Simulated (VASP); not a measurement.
Crystal: ThAs.

```
Th As
1.0
     0.00000    2.98600    2.98600
     2.98600    0.00000    2.98600
     2.98600    2.98600    0.00000
Th As
1 1
Cartesian
  0.0000 0.0000 0.0000
  2.9860 2.9860 2.9860
```

Base run:

| Item | Value |
| --- | --- |
| Program | VASP 6.6.1 |
| Functional | PW91 |
| Potentials or basis | VASP PAW PBE potentials, release 64 (Th, As) |
| Cutoff | 520 eV |
| k mesh | 8 × 8 × 8 |
| Occupations | fermi-dirac, width 0.05 eV |
| Spin | no spin polarisation |

Its results: pressure 2.6 GPa.

Task: The run is repeated on the same cell with these changes: functional from PW91 to BLYP. What comes out?

Result: Pressure 7.7 GPa.

BLYP binds less tightly than PW91, so the same cell stands under more pressure.

Caveats: the PAW data sets were made with another functional, which shifts forces and pressure a little.

Timing: of two timed runs behind this (inputs of 2 atoms), the shorter needed 38 s of wall time and the longer 46 s, on one MPI rank of Intel Xeon 6975P-C (Granite Rapids). The hosts were shared with other jobs, which can slow a run.
